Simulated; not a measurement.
O:

```
O
1.0
     2.85140   -1.66242    0.00000
     2.85140    1.66242    0.00000
    -2.39449    0.00000    3.64705
O
2
Direct
  0.97455 0.97455 0.84443
  0.02545 0.02545 0.15557
```

- Program: an electronic-structure code
- Task: relaxation of cell and atoms
- Functional: PBE
- Potentials or basis: all-electron LAPW, scalar-relativistic
- Basis error allowed: 0.001 eV/atom
- k mesh: 10 × 10 × 7
- Occupations: fermi-dirac, width 0.05 eV
- Spin: no spin polarisation

At the start: volume 17.29 Å³/atom.

Problem. Where does the relaxation end?

Solution. Over 26 steps the energy falls by 299.3 meV/atom and the volume is 12.82 Å³/atom (-25.8 %); space group C2/m (No. 12, to 0.05 Å).

Step by step:
| step | energy change (eV) | largest force (eV/Å) | volume (Å³) |
| --- | --- | --- | --- |
| 1 | 0.0000 | 0.3482 | 34.58 |
| 2 | -0.0065 | 3.4717 | 32.69 |
| 3 | -0.0416 | 1.1329 | 32.91 |
| 4 | -0.1157 | 1.5235 | 32.04 |
| 5 | -0.1281 | 1.8098 | 31.03 |
| 6 | -0.2177 | 1.3421 | 28.99 |
| 7 | -0.3344 | 0.3525 | 26.51 |
| 8 | -0.4567 | 0.6426 | 24.06 |
| 9 | -0.5421 | 0.9210 | 21.91 |
| 10 | -0.5721 | 0.3304 | 22.24 |
| 11 | -0.5784 | 0.1877 | 22.26 |
| 12 | -0.5854 | 0.0302 | 23.06 |
| 13 | -0.5861 | 0.0178 | 23.19 |
| 14 | -0.5868 | 0.0080 | 23.37 |
| 15 | -0.5879 | 0.0377 | 23.63 |
| 16 | -0.5880 | 0.0166 | 23.65 |
| 17 | -0.5880 | 0.0004 | 23.67 |
| 18 | -0.5952 | 0.0083 | 23.67 |
| 19 | -0.5970 | 0.1936 | 24.37 |
| 20 | -0.5979 | 0.1170 | 24.88 |
| 21 | -0.5983 | 0.0488 | 25.20 |
| 22 | -0.5984 | 0.0306 | 25.46 |
| 23 | -0.5984 | 0.0148 | 25.57 |
| 24 | -0.5984 | 0.0110 | 25.68 |
| 25 | -0.5984 | 0.0029 | 25.65 |
| 26 | -0.5985 | 0.0029 | 25.65 |

Final structure:
```yaml
crystal:
  lattice:
    - [2.18850, -1.26334, 0.00193]
    - [2.18850, 1.26334, 0.00193]
    - [-1.83535, 0.00000, 4.63613]
  atoms:
    - { symbol: O, position: [0.94525, 0.94525, 0.86924] }
    - { symbol: O, position: [0.05475, 0.05475, 0.13076] }
```

Caveat: the volume moved by over 15 %; spin is off for a triplet molecule.

The PBE cell relaxation behind this (2 atoms in its input) needed 20 min of wall time on one thread of Arm Neoverse V2, with a peak memory of 2.5 GiB. Launch command: `dft run input.yaml --threads 1 --pin off --max-ram 3072MiB --backend cpu --events-out ev --progress --plain --runs-dir out`. The host was shared, and the program was a development build.
